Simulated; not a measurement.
The system is Cu3Pd.

```
Pd Cu
1.0
     3.69000    0.00000    0.00000
     0.00000    3.69000    0.00000
     0.00000    0.00000    3.69000
Pd Cu
1 3
Direct
  0.00000 0.00000 0.00000
  0.50000 0.50000 0.00000
  0.50000 0.00000 0.50000
  0.00000 0.50000 0.50000
```

Program: an electronic-structure code. Alike in all runs: potentials or basis built-in PAW; no spin polarisation; cell as given; k mesh 4 × 4 × 4; smearing fermi-dirac 0.05 eV; the mesh is coarse, so values aren't converged.

Question: Order these runs on this cell by their pressure, lowest first.
A. level HSE03; cutoff (eV) 420; points for each segment of the path 4
B. level B3LYP; cutoff (eV) 420
C. level HF; cutoff (eV) 420
D. level PBEsol0; cutoff (eV) 420
E. level r2SCANh; cutoff (eV) 500

Answer: D (-3.5 GPa), E (-1.9 GPa), A (2.8 GPa), B (10.0 GPa), C (23.4 GPa).

Caveats: all runs use coarse meshes; the PAW data sets come from PBE, with cores solved anew for the run's functional, which leaves a small shift of forces and pressure; the thresholds are loose for stress; so large a pressure means that the cell lies far from this level's equilibrium, or that cutoff or potentials fall short (some runs).

Wall times with 4 atoms in the input: B3LYP single point, 16 s; HF single point, 17 s; PBEsol0 single point, 26 s; HSE03 band structure, 38 s; r2SCANh single point, 61 s. They ran on one NVIDIA H100 GPU, with 2 threads of AMD EPYC 7R13 (Zen 3). This isn't a like-for-like benchmark. The hosts were shared with other jobs. The program was a development build.
